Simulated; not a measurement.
## TiB: enthalpy under pressure, worked through

Method: DFT PBE, scalar-relativistic, plane waves, PAW. (420 eV cutoff, 14×14×14 k-mesh, Gaussian smearing of 0.10 eV, no spin polarisation)

The relaxed crystal:

```
Ti B
1.0
     0.00000    2.47982    2.47982
     2.47982    0.00000    2.47982
     2.47982    2.47982    0.00000
Ti B
1 1
Cartesian
  3.7197 3.7197 3.7197
  0.0000 0.0000 0.0000
```

Cell and atoms were relaxed at each target pressure within the start's symmetry (F-43m), at zero temperature; other phases can be more stable under pressure. H = E + PV with P the target; E is the free energy at the smearing used, whose derivative the pressure is, per atom and counted from zero pressure. The mesh named is that at zero pressure; some other pressures ran on another.

| P (GPa) | V (Å³/atom) | E − E0 (meV) | H − H0 (meV) |
| --- | --- | --- | --- |
| 0 | 15.250 | 0.0 | 0.0 |
| 2 | 14.954 | 1.8 | 188.5 |
| 5 | 14.566 | 10.3 | 464.8 |
| 10 | 14.005 | 36.3 | 910.5 |
| 20 | 13.113 | 119.3 | 1756.2 |
| 40 | 11.855 | 349.8 | 3309.6 |

Question: Thermodynamics gives dH/dP = V along a relaxed path. Integrate V over P by the trapezoid rule and compare with the computed enthalpies.

Answer: With 1 eV/Å³ = 160.22 GPa, each step adds the mean volume times ΔP / 160.22:
```csv
P (GPa),∫V dP (meV),H − H0 (meV),difference (meV)
2,188.5,188.5,0.1
5,464.9,464.8,0.1
10,910.7,910.5,0.2
20,1757.0,1756.2,0.8
40,3315.4,3309.6,5.8
```

V(P) curves upward, so the trapezoid rule runs high; integrating a smooth curve through the same points puts that excess at about 7.2 meV at 40 GPa, against the 5.8 meV found.

Question: At 40 GPa, how much of the enthalpy change is stored energy and how much is the PV term?

Answer: E rises by 350 meV/atom and PV is 40 × 11.855 / 160.22 = 2960 meV/atom, so PV makes 89 % of ΔH. So between rival structures at high pressure a small difference in volume can outweigh the difference in energy: 1 % of this volume is worth 29.6 meV/atom at this pressure.

Question: What bulk modulus do the lowest pressures give?

Answer: From the pressures that the runs reached, -1.97 GPa (15.554 Å³) and 2.02 GPa (14.954 Å³), B = −ΔP/Δln V = 3.99 / 0.0393 = 101 GPa, a mean over that range.

Cost: 7 of the runs behind this (inputs of 2 atoms) took 4.3 to 17 s of wall time each (median 10 s), on 1 to 2 threads of Arm Neoverse V1 (where recorded). For example: PBE cell relaxation, 4.3 s on 2 threads. Some hosts were shared, so the times are rough. The program was a development build.
